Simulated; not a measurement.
**Structure optimisation: neodymium, dhcp**

Computed with an electronic-structure code, DFT, BLYP, plane waves (420 eV) with PAW, scalar-relativistic. The PAW files were generated under PBE, with cores re-solved for the functional.

k-point mesh 10×10×3, Fermi-Dirac smearing 0.05 eV, starting moments 3.00 ×4 μB. Cell and atoms relax.

Starting structure:

```xyz
4
Lattice="3.6579 0.0000 0.0000 -1.8289 3.1678 0.0000 0.0000 0.0000 11.7992" Properties=species:S:1:pos:R:3 pbc="T T T"
Nd    0.0000    0.0000    0.0000
Nd    0.0000    0.0000    5.8996
Nd    0.0000    2.1119    8.8494
Nd    1.8289    1.0559    2.9498
```

Question: What cell does the relaxation end in?

Answer: P6_3/mmc (spin ignored) with a = 3.791 Å, c = 12.162 Å (c/a = 3.208); 37.85 Å³ per atom against 34.18 at the start (10.7 %).

Question: How much energy does the relaxation gain?

Answer: 23.0 meV per atom.

Question: Which magnetic state does it end in?

Answer: ferromagnetic, net 3.96 μB per atom; moments 3.72 ×2, 3.70 ×2 μB.

Open f shells have many self-consistent states, so the state found may not be the lowest.

The BLYP relaxation behind this (4 atoms in its input) took 2.6 min (wall time) on 4 threads (processor not recorded). The program was a development build.
